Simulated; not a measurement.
Wanted: the native input for a run.

| Quantity | Value |
| --- | --- |
| Task | band structure |
| Functional | HSEsol |
| Potentials or basis | built-in PAW |
| Cutoff | 420 eV (not typed: the program's choice for these potentials) |
| k mesh | 3 × 5 × 3 |
| Occupations | fermi-dirac, width 0.05 eV |
| Spin | no spin polarisation |
| Path | [["G", "X", "S", "Y", "G", "Z", "U", "R", "T", "Z"], ["Y", "T"], ["U", "X"], ["S", "R"]] |
| Points for each segment of the path | 4 |

The system is TiAu.

```
CELL_PARAMETERS angstrom
4.61507 0.00000 0.00000
0.00000 2.95519 0.00000
0.00000 0.00000 4.94751
ATOMIC_POSITIONS crystal
Au 0.75000 0.50000 0.67589
Au 0.25000 0.50000 0.32411
Ti 0.75000 0.00000 0.17981
Ti 0.25000 0.00000 0.82019
```

The cell is a database's computed one.

The input as run:

input.yaml

```yaml
crystal:
  lattice:
    - [4.61507137, 0.0, 0.0]
    - [0.0, 2.9551944, 0.0]
    - [0.0, 0.0, 4.947513]
  atoms:
    - { symbol: Au, position: [0.75, 0.5, 0.67588952] }
    - { symbol: Au, position: [0.25, 0.5, 0.32411048] }
    - { symbol: Ti, position: [0.75, 0.0, 0.17980949] }
    - { symbol: Ti, position: [0.25, 0.0, 0.82019051] }
hamiltonian:
  xc:
    exchange: hjs_pbesol
    correlation: pbesol
    exx: { coeff: 0.25, omega: 0.207 }
  pseudopotentials: { kind: paw }
kpoints:
  mp_grid: { grid: [3, 5, 3] }
  band_path:
    path:
      - [[0.0, 0.0, 0.0], [0.0, -0.5, 0.0], [-0.5, -0.5, 0.0], [-0.5, 0.0, 0.0], [0.0, 0.0, 0.0], [0.0, 0.0, -0.5], [0.0, -0.5, -0.5], [-0.5, -0.5, -0.5], [-0.5, 0.0, -0.5], [0.0, 0.0, -0.5]]
      - [[-0.5, 0.0, 0.0], [-0.5, 0.0, -0.5]]
      - [[0.0, -0.5, -0.5], [0.0, -0.5, 0.0]]
      - [[-0.5, -0.5, 0.0], [-0.5, -0.5, -0.5]]
    npoints: 4
scf:
  occupations: { method: fermi_dirac, width: 0.05 }
  n_extra_bands: 10
output:
  forces: true
  stress: true
  eigenvalues: true
  fatbands: false
```

Potentials or basis: built-in PAW.

Launch:

```sh
$ dft run input.yaml --threads 2 --pin off --max-ram 5632MiB --backend cpu --events-out ev --progress --plain --runs-dir out
```

It gave:

```json
{
  "Pressure": "-6.7 GPa",
  "Largest force": "0.609 eV/Å",
  "Band gap on the k mesh": "none (metal or under the smearing width)"
}
```

Caveat: the k mesh is coarse (spacing up to 0.45 Å⁻¹), so the values aren't converged, least of all with exact exchange; spin-orbit coupling is left out, which moves the levels of the heavy elements; the PAW data sets come from PBE, with cores solved anew for the run's functional, which leaves a small shift of forces and pressure; the thresholds are loose for stress.

Wall time 4.2 min on 2 threads of Arm Neoverse V1, on a shared host, peak memory 1 GiB.
